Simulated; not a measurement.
The system is WC.

```
W C
1.0
     0.00000    2.19268    2.19268
     2.19268    0.00000    2.19268
     2.19268    2.19268    0.00000
W C
1 1
Direct
  0.00000 0.00000 0.00000
  0.50000 0.50000 0.50000
```

Measurements of this composition are mostly on another form, of space group No. 187.

Base run:

| Item | Value |
| --- | --- |
| Program | unnamed code |
| Functional | PBEsol |
| Potentials or basis | all-electron LAPW, scalar-relativistic |
| Cutoff | 336 eV |
| Density cutoff | 1344 eV |
| Basis error allowed | 0.001 eV/atom |
| k mesh | 10 × 10 × 10 |
| Occupations | fermi-dirac, width 0.05 eV |
| Spin | no spin polarisation |

Its results: pressure -10.2 GPa.

Q: After a change of settings the same cell gave: pressure 8.4 GPa. Which change was it?
A. potentials or basis from all-electron LAPW, scalar-relativistic to all-electron LAPW, non-relativistic
B. potentials or basis from all-electron LAPW, scalar-relativistic to all-electron PAW datasets made for the crystal
C. functional from PBEsol to r2SCAN
D. k mesh from 10 × 10 × 10 to 8 × 8 × 8

A: A.

Caveats: relativity is left out, which matters for the heavier elements (some runs).

Not every run made on this cell is shown here.

Run times: 13 timed runs behind this (inputs of 2 atoms) took 3.5 to 21 s of wall time each (median 16 s), on 1 to 2 threads of various AMD EPYC, Arm Neoverse and Intel Xeon processors. Of these: PBEsol single point (2 runs), 3.5 to 4.8 s each on 1 to 2 threads; r2SCAN band structure, 18 s on one thread. This isn't a like-for-like benchmark. The hosts were shared, and the program was a development build.
